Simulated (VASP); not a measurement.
# Ga2AsP (R3m) in VASP: a series of runs

One crystal, Ga2AsP, is run at these levels: PBEsol; tasks: single point.

Everything below comes from runs of VASP 6.6.1. Logs are shortened: lines on timing, memory, paths and dates and some standing lists are left out, and cuts for length are marked.

**1. The structure**

It takes space group R3m (No. 160, trigonal). The conventional cell has a = 3.930 Å, b = 3.930 Å, c = 19.252 Å, α = 90.00°, β = 90.00°, γ = 120.00°. As (site symmetry 3m) has 4 Ga at 2.42 to 2.45 Å as nearest neighbours. Around Ga (site symmetry 3m) lie 1 P at 2.36 Å and 3 As at 2.42 Å. Ga (site symmetry 3m) is surrounded by 3 P at 2.39 Å and 1 As at 2.45 Å. P (site symmetry 3m) is surrounded by 4 Ga at 2.36 to 2.39 Å.

The cell comes from a database or a generator and needn't be the stable form of this composition.

**2. Single point, PBEsol**

INCAR

```
PREC = Accurate ; ENCUT = 650
EDIFF = 1E-6 ; ISMEAR = 0
SIGMA = 0.1 ; LREAL = False
LASPH = True ; NELM = 100
ALGO = Normal ; ISIF = 2
LWAVE = False ; LCHARG = False
GGA = PS ; ADDGRID = False
```

KPOINTS

```
regular mesh
0
Gamma
  5 5 5
```

POSCAR

```
Ga2AsP
1.0
    1.9651094380      1.1345564630      6.4172648725
   -1.9651094380      1.1345564630      6.4172648725
    0.0000000000     -2.2691129260      6.4172648725
As Ga P
1 2 1
Direct
    0.8750665300      0.8750665300      0.8750665300
    0.4975089600      0.4975089600      0.4975089600
    0.0024443000      0.0024443000      0.0024443000
    0.3749802200      0.3749802200      0.3749802200
```

Potentials or basis: VASP PAW PBE potentials, release 64 (As, Ga_d, P).

The run is started by

```bash
> cat potpaw_PBE.64/As/POTCAR potpaw_PBE.64/Ga_d/POTCAR potpaw_PBE.64/P/POTCAR > POTCAR
> mpirun -np 1 vasp_std > vasp.out
```

OUTCAR:

```text
PREC = Accurate
   ENCUT = 650
   EDIFF = 1E-6
   ISMEAR = 0
   LREAL = False
   LASPH = True
   NELM = 100
   ISIF = 2
   GGA = PS

 Found     19 irreducible k-points:

 Following reciprocal coordinates:
            Coordinates               Weight
  0.000000  0.000000  0.000000      1.000000
  0.200000  0.000000  0.000000      6.000000
  0.400000  0.000000  0.000000      6.000000
  0.200000  0.200000  0.000000      6.000000
  0.400000  0.200000  0.000000     12.000000
 -0.400000  0.200000  0.000000     12.000000
   k-points           NKPTS =     19   k-points in BZ     NKDIM =     19   number of bands    NBANDS=     22
   number of dos      NEDOS =    301   number of ions     NIONS =      4
   total plane-waves  NPLWV = 216000
   dimension x,y,z NGX =    60 NGY =   60 NGZ =   60
   dimension x,y,z NGXF=   120 NGYF=  120 NGZF=  120
   ions per type =               1   2   1
   NGX,Y,Z   is equivalent  to a cutoff of  14.65, 14.65, 14.65 a.u.
   NGXF,Y,Z  is equivalent  to a cutoff of  29.31, 29.31, 29.31 a.u.
 SYSTEM =  unknown system
   PREC   = accura    normal or accurate (medium, high low for compatibility)
   ISTART =      0    job   : 0-new  1-cont  2-samecut
   ICHARG =      2    charge: 1-file 2-atom 10-const
   ISPIN  =      1    spin polarized calculation?
   LNONCOLLINEAR =      F non collinear calculations
   LSORBIT =      F    spin-orbit coupling
   LASPH  =      T    aspherical Exc in radial PAW
   ENCUT  =  650.0 eV  47.77 Ry    6.91 a.u.  14.15 14.15 14.15*2*pi/ulx,y,z
   NELM   =    100;   NELMIN=  2; NELMDL= -5     # of ELM steps
   EDIFF  = 0.1E-05   stopping-criterion for ELM
   LREAL  =      F    real-space projection
   EDIFFG = 0.1E-04   stopping-criterion for IOM
   NSW    =      0    number of steps for IOM
   IBRION =     -1    ionic relax: 0-MD 1-quasi-New 2-CG
   NFREE  =      0    steps in history (QN), initial steepest desc. (CG)
   ISIF   =      2    stress and relaxation
   ISYM   =      2    0-nonsym 1-usesym 2-fastsym
   POTIM  = 0.5000    time-step for ionic-motion
   TEBEG  =    0.0;   TEEND  =   0.0 temperature during run
   PSTRESS=    0.0 pullay stress
   NELECT =      36.0000    total number of electrons
   NUPDOWN=      -1.0000    fix difference up-down
   EMIN   =  10.00;   EMAX   =-10.00  energy-range for DOS
   EFERMI =   0.00;   METHOD = LEGACY
   ISMEAR =     0;   SIGMA  =   0.10  broadening in eV -4-tet -1-fermi 0-gaus
   EFERMI_NEDOS =   21; number of points for ismear=-14 and -15
   IALGO  =     38    algorithm
   IMIX   =      4    mixing-type and parameters
     AMIX     =   0.40;   BMIX     =  1.00
     AMIX_MAG =   1.60;   BMIX_MAG =  1.00
  volume/ion in A,a.u.               =      21.46       144.83
  Fermi-wavevector in a.u.,A,eV,Ry     =   1.225381  2.315633 20.429929  1.501557
  Thomas-Fermi vector in A             =   2.360421
   LORBIT       =      0    0 simple, 1 ext, 2 COOP (PROOUT), +10 PAW based schemes
   GGA     = PS    functional components
   LHFCALC =     F    Hartree Fock is set to
   AEXX    =    0.0000 exact exchange contribution
   IVDW    =     0    specifies the selected vdW correction
   LEPSILON=     F    determine dielectric tensor
   LRPA    =     F    only Hartree local field effects (RPA)
 non-spin polarized calculation
 Gauss-broadening in eV      SIGMA  =   0.10
  energy-cutoff  :      650.00
  volume of cell :       85.84
 maximum number of plane-waves:      3261
 NGX is ok and might be reduce to    60
   NGX = 29   NGY = 29   NGZ = 29

 number of electron      36.0000005 magnetization

 Free energy of the ion-electron system (eV)
  ---------------------------------------------------
  ext. energy  EPLUGINS =         0.00000000
  ---------------------------------------------------
  free energy    TOTEN  =       -18.91710538 eV

  energy without entropy =      -18.91710538  energy(sigma->0) =      -18.91710538

 E-fermi :   4.7159     XC(G=0):  -9.8785

 val. band max:        4.2376867491   @ k =   0.0000   0.0000   0.0000
 cond. band min:       5.1635593696   @ k =   0.0000   0.0000   0.0000
 fundamental gap:      0.9258726205
 Fermi energy:         4.7158899935

 k-point     1 :       0.0000    0.0000    0.0000
  band No.  band energies     occupation
      1     -10.6422      2.00000
      2     -10.5773      2.00000
      3     -10.5773      2.00000
      4     -10.5064      2.00000
      5     -10.5064      2.00000
      6     -10.4837      2.00000
[... 14 lines left out ...]
     21       7.8510      0.00000
     22       7.8827      0.00000

 k-point     2 :       0.2000    0.0000    0.0000
  band No.  band energies     occupation
      1     -10.6435      2.00000
      2     -10.5908      2.00000
      3     -10.5664      2.00000
      4     -10.5115      2.00000
      5     -10.5029      2.00000
      6     -10.4856      2.00000
[... 14 lines left out ...]
     21       7.6007      0.00000
     22       8.8604      0.00000

 k-point     3 :       0.4000    0.0000    0.0000
  band No.  band energies     occupation
      1     -10.6578      2.00000
      2     -10.6040      2.00000
      3     -10.5519      2.00000
      4     -10.5193      2.00000
      5     -10.4986      2.00000
      6     -10.4944      2.00000
[... 14 lines left out ...]
     21       8.3827      0.00000
     22       9.5628      0.00000

 k-point     4 :       0.2000    0.2000    0.0000
  band No.  band energies     occupation
      1     -10.6442      2.00000
      2     -10.5904      2.00000
      3     -10.5670      2.00000
      4     -10.5113      2.00000
      5     -10.5034      2.00000
      6     -10.4856      2.00000
[... 14 lines left out ...]
     21       8.5743      0.00000
     22       8.6194      0.00000

 k-point     5 :       0.4000    0.2000    0.0000
  band No.  band energies     occupation
      1     -10.6517      2.00000
      2     -10.6045      2.00000
      3     -10.5572      2.00000
      4     -10.5148      2.00000
      5     -10.5023      2.00000
      6     -10.4896      2.00000
[... 14 lines left out ...]
     21       8.3126      0.00000
     22       8.4261      0.00000

 k-point     6 :      -0.4000    0.2000    0.0000
  band No.  band energies     occupation
      1     -10.6573      2.00000
      2     -10.6102      2.00000
      3     -10.5540      2.00000
      4     -10.5154      2.00000
      5     -10.4990      2.00000
      6     -10.4941      2.00000
[... 14 lines left out ...]
     21       8.3789      0.00000
     22       8.9862      0.00000

 [... further k-points ...]

------------------------ aborting loop because EDIFF is reached ----------------------------------------

  FORCE on cell =-STRESS in cart. coord.  units (eV):
  Direction    XX          YY          ZZ          XY          YZ          ZX
  --------------------------------------------------------------------------------------
  -------------------------------------------------------------------------------------
  Total       -0.1165141     -0.1165141     -0.3092131      0.0000000     -0.0000000     -0.0000000
  in kB       -2.1745782     -2.1745782     -5.7710442      0.0000000     -0.0000000     -0.0000000
  external PRESSURE =      -3.3734002 kB  Pullay stress =       0.0000000 kB

 VOLUME and BASIS-vectors are now :
 -----------------------------------------------------------------------------
  energy-cutoff  :      650.00
  volume of cell :       85.84
      direct lattice vectors                 reciprocal lattice vectors
     1.965109438  1.134556463  6.417264872     0.254438756  0.146900284  0.051943209
    -1.965109438  1.134556463  6.417264872    -0.254438756  0.146900284  0.051943209
     0.000000000 -2.269112926  6.417264872     0.000000000 -0.293800568  0.051943209

 POSITION                                       TOTAL-FORCE (eV/Angst)
 -----------------------------------------------------------------------------------
      0.00000      0.00000     16.84660         0.000000      0.000000      0.023477
      0.00000      0.00000      9.57794         0.000000     -0.000000     -0.025729
      0.00000      0.00000      0.04706         0.000000     -0.000000      0.020626
      0.00000      0.00000      7.21904         0.000000      0.000000     -0.018374
 -----------------------------------------------------------------------------------
    total drift:                                0.000000     -0.000000     -0.000032

  FREE ENERGIE OF THE ION-ELECTRON SYSTEM (eV)
  ---------------------------------------------------
  free  energy   TOTEN  =       -18.9171053805 eV

  energy  without entropy=      -18.9171053805  energy(sigma->0) =      -18.91710538
```

Wall time 75 s (1 thread of Intel Xeon 6975P-C (Granite Rapids), shared host); peak memory 0.49 GiB.

The run converged, but some of its settings lie outside the range that counts as converged, so its numbers aren't taken as properties of the crystal.

What came out:

* Free energy: -18.9171 eV
* Pressure: -0.3 GPa
* Largest force: 0.026 eV/Å
* Band gap on the k mesh: 0.93 eV, direct

Caveat: the PAW data sets were made with another functional, which shifts forces and pressure a little; an odd mesh through Γ misses points on the zone boundary, where band edges often lie.

**3. Single point, PBEsol**

INCAR is that of step 2.

KPOINTS is that of step 2.

POSCAR

```
Ga2AsP
1.0
    1.9651094380      1.1345564630      6.4172648725
   -1.9651094380      1.1345564630      6.4172648725
    0.0000000000     -2.2691129260      6.4172648725
As Ga P
1 2 1
Direct
    0.8878140000      0.8587490000      0.8719230000
    0.5139120000      0.4620610000      0.5269520000
    0.0102050000      0.0016220000      0.0001780000
    0.3712030000      0.3707640000      0.3937200000
```

Potentials or basis: VASP PAW PBE potentials, release 64 (As, Ga_d, P).

The run is started by

```bash
> cat potpaw_PBE.64/As/POTCAR potpaw_PBE.64/Ga_d/POTCAR potpaw_PBE.64/P/POTCAR > POTCAR
> mpirun -np 1 vasp_std > vasp.out
```

It took 3.7 min on 1 thread of Intel Xeon 6975P-C (Granite Rapids), shared host; peak memory 0.57 GiB.

The run converged, but some of its settings lie outside the range that counts as converged, so its numbers aren't taken as properties of the crystal.

Results:

```
Free energy            : -18.7825 eV
Pressure               : 0.2 GPa
Largest force          : 1.550 eV/Å
Band gap on the k mesh : 0.94 eV, direct
```

Caveat: the PAW data sets were made with another functional, which shifts forces and pressure a little; an odd mesh through Γ misses points on the zone boundary, where band edges often lie.

**4. The reference run**

An earlier run on the cell as given: functional PBE; potentials or basis VASP PAW PBE potentials, release 64 (As, Ga_d, P); cutoff 520 eV; k mesh 8 × 8 × 8; occupations fermi-dirac, width 0.05 eV; no spin polarisation.

* Pressure: 2.7 GPa
* Largest force: 0.054 eV/Å
* Band gap on the k mesh: 0.99 eV, direct
